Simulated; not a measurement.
## NdSi2: single point with PBE

NdSi2:

```
Nd Si
1.0
    -2.05550    2.05550    6.78000
     2.05550   -2.05550    6.78000
     2.05550    2.05550   -6.78000
Nd Si
2 4
Direct
  0.75000 0.25000 0.50000
  0.00000 0.00000 0.00000
  0.58400 0.58400 0.00000
  0.33400 0.83400 0.50000
  0.16600 0.66600 0.50000
  0.41600 0.41600 0.00000
```

| Property | Result |
| --- | --- |
| Program | unnamed code |
| Task | single point |
| Functional | PBE |
| Potentials or basis | built-in PAW |
| Cutoff | 420 eV (not typed: the program's choice for these potentials) |
| k mesh | 9 × 9 × 9 |
| Occupations | fermi-dirac, width 0.05 eV |
| Spin | collinear spin, ferromagnetic start |
| Starting moments | [3.0, 3.0, 0.0, 0.0, 0.0, 0.0] μB |

```yaml
Pressure: 5.5 GPa
Band_gap_on_the_k_mesh: none (metal or under the smearing width)
Net_moment: 7.03 μB per cell
Absolute_moment: 7.10 μB per cell
Site_moments: Nd +3.26; Si +0.00 μB
```

Stress tensor (GPa, compression positive):
```
 4.99  0.13  0.01
 0.13  4.99 -0.01
 0.01 -0.01  6.61
```

Levels at points of the mesh, in eV from the Fermi level:
Spin up:
```
           k point  band 23  band 24  band 25  band 26  band 27  band 28  band 29  band 30
(0.00, 0.00, 0.00)    -0.32    -0.27    -0.27    -0.02     0.16     0.25     0.53     0.61
```
Spin down:
| k point | band 16 | band 17 | band 18 | band 19 | band 20 | band 21 |
| --- | --- | --- | --- | --- | --- | --- |
| (0.00, 0.00, 0.00) | -2.18 | -2.18 | -0.60 | -0.48 | 0.27 | 1.06 |

Run time: 4 min on 2 threads of Arm Neoverse V2 (shared host), peak memory 1.2 GiB.

Caveat: the magnetic or orbital state may not be the lowest; spin-orbit coupling is left out, which moves the levels of the heavy elements; without U or exact exchange the f levels are misplaced, which can close gaps and shift moments and volumes. The state reached can hang on the start; a lower one may exist.
